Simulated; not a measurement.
Crystal: EuCuO2.

```
CELL_PARAMETERS angstrom
1.81500 1.04789 5.69000
-1.81500 1.04789 5.69000
0.00000 -2.09578 5.69000
ATOMIC_POSITIONS crystal
Eu 0.50000 0.50000 0.50000
Cu 0.00000 0.00000 0.00000
O 0.89200 0.89200 0.89200
O 0.10800 0.10800 0.10800
```

* Program: an electronic-structure code
* Task: single point
* Functional: PBE
* Potentials or basis: built-in PAW
* Cutoff: 420 eV (not typed: the program's choice for these potentials)
* k mesh: 9 × 9 × 9
* Occupations: fermi-dirac, width 0.05 eV
* Spin: collinear spin, ferromagnetic start
* Starting moments: [7.0, 0.6, 0.0, 0.0] μB

On this cell: pressure 2.6 GPa; largest force 1.054 eV/Å; net moment 6.00 μB per cell; site moments Eu +6.03; Cu -0.09; O -0.09 μB; band gap on the k mesh none (metal or under the smearing width).

The same run follows on a disturbed copy (atoms moved at random, drawn with an rms of 0.05 Å):

```
CELL_PARAMETERS angstrom
1.81500 1.04789 5.69000
-1.81500 1.04789 5.69000
0.00000 -2.09578 5.69000
ATOMIC_POSITIONS crystal
Eu 0.51477 0.49537 0.49567
Cu 0.00275 0.00759 0.99536
O 0.89309 0.89443 0.89094
O 0.11772 0.10896 0.10163
```

Problem. What changes?

Solution. The energy (extrapolated to zero smearing) moves by +4.8 meV/atom; pressure 2.7 GPa; largest force 1.344 eV/Å; net moment 6.00 μB per cell; site moments Eu +6.01; Cu -0.09; O -0.09 μB; band gap on the k mesh none (metal or under the smearing width).

Forces in eV/Å, atoms in the order of the input:
```
Eu  -0.247 -0.035 -0.100
Cu   0.059 -0.017 -0.253
O    0.159  0.086  1.332
O    0.030 -0.034 -0.979
```

Stress tensor (GPa, compression positive):
```
 5.05 -0.16  0.26
-0.16  5.31  0.22
 0.26  0.22 -2.39
```

Caveats: spin-orbit coupling is left out, which moves the levels of the heavy elements; without U or exact exchange the f levels are misplaced, which can close gaps and shift moments and volumes; forces of over 1 eV/Å show positions far from the minimum, so gaps and moduli don't describe the material at rest (some runs).

Of two timed runs behind this (PBE single point; inputs of 4 atoms), the shorter took 14 s of wall time and the longer 99 s, on 2 threads of Intel Xeon Platinum 8488C (Sapphire Rapids). Launch command: `dft run input.yaml --threads 2 --pin off --max-ram 5120MiB --backend cpu --events-out ev --progress --plain --runs-dir out`. The hosts were shared, so the times are rough. The program was a development build.
